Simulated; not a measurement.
**Symmetry broken, then relaxed in SiO$_{2}$**

The calculation used DFT LDA, scalar-relativistic, plane waves, PAW. The runs took a 420 eV cutoff, a Γ-centred 6×6×8 mesh and Gaussian smearing (0.05 eV). No spin polarisation. Energies are free energies at this smearing, counted from the undisturbed cell; pressure is positive in compression.

The undisturbed cell (relaxed at this level; this rutile-type form isn't the usual structure):

```
Si O
1.0
     4.15477    0.00000    0.00000
     0.00000    4.15477    0.00000
     0.00000    0.00000    2.66151
Si O
2 4
Direct
  0.50000 0.50000 0.50000
  0.00000 0.00000 0.00000
  0.69443 0.69443 0.00000
  0.19443 0.80557 0.50000
  0.30557 0.30557 0.00000
  0.80557 0.19443 0.50000
```

The atoms are displaced (Å, in the unstrained cell):

```
atom ux uy uz
 Si1  -0.007   0.011   0.006
 Si2  -0.006  -0.026   0.008
  O3   0.010   0.011  -0.008
  O4  -0.006  -0.008   0.007
  O5   0.003   0.002  -0.010
  O6   0.005   0.010  -0.003
```

The cell is strained by (-0.0436, 0.0266, 0.0170, -0.1521, 0.0899, -0.0613) (xx, yy, zz, yz, xz, xy; engineering shear). Cell and atoms are then relaxed.

Task: Does the relaxation return to the undisturbed structure?

Result: Yes (up to a choice of domain or origin): same space group and volume, and an energy 0.0 meV/atom from it. The disturbance itself cost 232.9 meV/atom. The final space group reads P4_2/mnm (tolerance 0.05 Å) and the volume changes by 0.00 %.

Final structure:

```
CELL_PARAMETERS angstrom
4.15474 0.00000 0.00001
0.00000 4.15495 -0.00001
0.00001 -0.00002 2.66145
ATOMIC_POSITIONS crystal
Si 0.50000 0.50000 0.50000
Si 0.00000 0.00000 0.00000
O 0.69444 0.69441 0.00000
O 0.19444 0.80559 0.50000
O 0.30556 0.30559 0.00000
O 0.80556 0.19441 0.50000
```

The relaxation, step by step (energy from the first step; small jumps at an unchanged geometry come where the plane waves are selected anew for the new cell):

| step | ΔE (meV/atom) | largest force component (eV/Å) | pressure (GPa) |
| --- | --- | --- | --- |
| 1 | 0.0 | 1.257 | 11.77 |
| 2 | -149.1 | 1.385 | 1.71 |
| 3 | -216.2 | 0.934 | 2.36 |
| 4 | -224.6 | 0.025 | -0.53 |
| 5 | -224.7 | 0.009 | 0.06 |
| 6 | -232.4 | 0.010 | 1.45 |
| 7 | -232.6 | 0.003 | 0.08 |
| 8 | -232.5 | 0.000 | 0.00 |
| 9 | -232.9 | 0.000 | 0.03 |
| 10 | -232.9 | 0.000 | 0.00 |
| 11 | -232.9 | 0.000 | 0.00 |

Wall time of the runs with 6 atoms in the input, where recorded: LDA single point (2 runs), 2.2 to 19 s each on 1 to 2 threads; LDA cell relaxation, 3.3 min on one thread. They ran on Arm Neoverse V2 or Intel Xeon Platinum 8259CL (Skylake/Cascade Lake). Launch command of the longest: `dft run input.yaml --threads 1 --pin off --max-ram 2560MiB --backend cpu --events-out ev --progress --plain --runs-dir out`. Each time covers all that its run computed. The hosts were shared, and the program was a development build.
